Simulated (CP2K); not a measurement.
**SiNi in CP2K: the effect of functional**

Crystal: SiNi.

```xyz
4
Lattice="2.9428 0.0000 0.0000 0.0000 3.2803 0.0000 0.0000 0.0000 4.6774" Properties=species:S:1:pos:R:3 pbc="T T T"
Ni    1.4714    1.6402    1.6020
Ni    0.0000    0.0000    3.0754
Si    1.4714    1.6402    3.9438
Si    0.0000    0.0000    0.7337
```

The cell is a database's computed one.

Alike in all runs:

| Quantity | Value |
| --- | --- |
| Program | CP2K 2026.2 |
| Task | band structure |
| Potentials or basis | GTH_POTENTIALS Ni GTH-PBE-q18; POTENTIAL_UZH Si GTH-PBE-q4; TZVP-MOLOPT-SR-GTH, TZVP-MOLOPT-PBE-GTH basis |
| Density cutoff | 13606 eV |
| k mesh | 9 × 8 × 6 |
| Occupations | fermi-dirac, width 0.05 eV |
| Spin | collinear spin, ferromagnetic start |
| Starting moments | [1.0, 1.0, 0.0, 0.0] μB |

```tsv
functional	pressure (GPa)	largest force (eV/Å)
PBE	?	?
LDA	-2.1	0.34
PBEsol	1.5	0.15
rev-vdW-DF2	5.3	0.18
RPBE	9.4	0.10
vdW-DF2	16.9	0.07
r2SCAN	0.9	0.12
```

What does the run with functional PBE give?

Pressure 6.8 GPa; largest force 0.06 eV/Å.

Caveats: the basis of atomic orbitals isn't converged, which shifts pressures, moduli and gaps; the potentials were made for another functional, which shifts forces and pressure (some runs).

Wall time of the runs with 4 atoms in the input: LDA band structure, 90 s; rev-vdW-DF2 band structure, 97 s; PBEsol band structure, 1.7 min; PBE band structure, 1.8 min; RPBE band structure, 1.8 min; vdW-DF2 band structure, 1.9 min; r2SCAN band structure, 3.2 min. They ran on 2 MPI ranks of Arm Neoverse V2. Each time covers all that its run computed. The hosts were shared, so the times are rough.
